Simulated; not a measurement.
This script makes an equation of state with a fit of SrGa2H2, space group P-3m1 with the program's Python interface.

The script, `run_eos.py`:
```python
"""Bulk modulus of SrGa2H2 from an E(V) curve."""

import logging
import sys
import warnings

import dft
import numpy as np
from scipy.optimize import curve_fit

logging.basicConfig(stream=sys.stdout, format="%(levelname)s %(message)s")
log = logging.getLogger("calc")
log.setLevel(logging.INFO)

VECTORS = np.array([
    [4.3932, 0.0, 0.0],
    [-2.1966, 3.804623, 0.0],
    [0.0, 0.0, 4.699],
])
SITES = [
    ("Sr", [0.0, 0.0, 0.0]),
    ("Ga", [1 / 3, 2 / 3, 0.4656]),
    ("Ga", [2 / 3, 1 / 3, 0.5344]),
    ("H", [1 / 3, 2 / 3, 0.1067]),
    ("H", [2 / 3, 1 / 3, 0.8933]),
]


def on_lattice(cell):
    crystal = dft.Crystal(lattice=dft.Lattice.of(cell))
    for symbol, position in SITES:
        crystal = crystal.atom(symbol, position)
    return crystal

def vinet(v, e0, v0, b0, b1):
    eta = (v / v0) ** (1 / 3)
    return e0 + 2 * b0 * v0 / (b1 - 1) ** 2 * (2 - (5 + 3 * b1 * (eta - 1) - 3 * eta) * np.exp(-1.5 * (b1 - 1) * (eta - 1)))

warnings.simplefilter("ignore", dft.DeckWarning)

# scale the volume, keep shape and fractions
volumes, energies, pressures = [], [], []
for scale in np.linspace(0.88, 1.12, 7):
    cell = VECTORS * scale ** (1 / 3)
    job = (
        on_lattice(cell).calculation()
        .occupations("Fermi-Dirac", width=0.15)
        .functional(dft.Functional.PBESOL)
        .pseudopotentials("paw")
        .basis(500)
        .kpoints(6, 6, 5)
        .stress()
    )
    r = job.run(threads=1).report
    volumes.append(abs(np.linalg.det(cell)) / len(SITES))
    energies.append(r["free_energy_ev"] / len(SITES))
    pressures.append(np.trace(r["stress_gpa"]) / 3)
    log.info(f"V = {volumes[-1]:8.4f} A^3/atom  F = {energies[-1]:.5f} eV/atom  P = {pressures[-1]:8.3f} GPa")

guess = (min(energies), volumes[int(np.argmin(energies))], 0.5, 4.5)
(e0, v0, b0, b1), _ = curve_fit(vinet, np.array(volumes), np.array(energies), p0=guess, maxfev=20000)
log.info(f"Vinet fit: V0 = {v0:.4f} A^3/atom, B0 = {160.21766 * b0:.1f} GPa, B1 = {b1:.2f}")
print("largest residual", round(1000 * float(np.abs(vinet(np.array(volumes), e0, v0, b0, b1) - energies).max()), 3), "meV/atom")
```

Its results, one of them left out:

| V (Å³/atom) | F less the lowest row shown (meV/atom) |
| --- | --- |
| 13.823 | ? |
| 14.452 | 7.00 |
| 15.080 | 0.00 |
| 15.708 | 2.97 |
| 16.337 | 13.92 |
| 16.965 | 31.19 |
| 17.593 | 53.41 |

What is the missing energy at 13.823 Å³ an atom?

A third-order Birch-Murnaghan fit, E = E0 + (9 V0 B0 / 16) [(t - 1)³ B' + (t - 1)² (6 - 4t)] with t = (V0/V)^(2/3), through the 6 rows shown gives V0 = 15.184 Å³, B0 = 59.1 GPa, B' = 4.60 and E0 = -0.15 meV. At V = 13.823 Å³, t = 1.06460, and the fit extrapolates to 26.65 meV. The run gave 26.44 meV, a miss of 0.21 meV.

What to keep in mind:
- Shape and fractional positions are held along the curve, so the bulk modulus is an upper value where they are free to relax, by a factor of two or more in layered or hydrogen-bonded cells.
- For a metal this k-point mesh is coarse: on a finer one energies can move by several to tens of meV an atom and pressures by half a GPa or more, differences at one mesh by less.
- Pressure is positive in compression.
- The structure is a deposited one; some such entries were measured under pressure or heat, so a shift against it needn't be the functional's error alone.
- The whole script took 14 s on 1 thread of Intel(R) Xeon(R) 6975P-C (Granite Rapids), with other jobs on the host, peak memory 0.52 GiB.
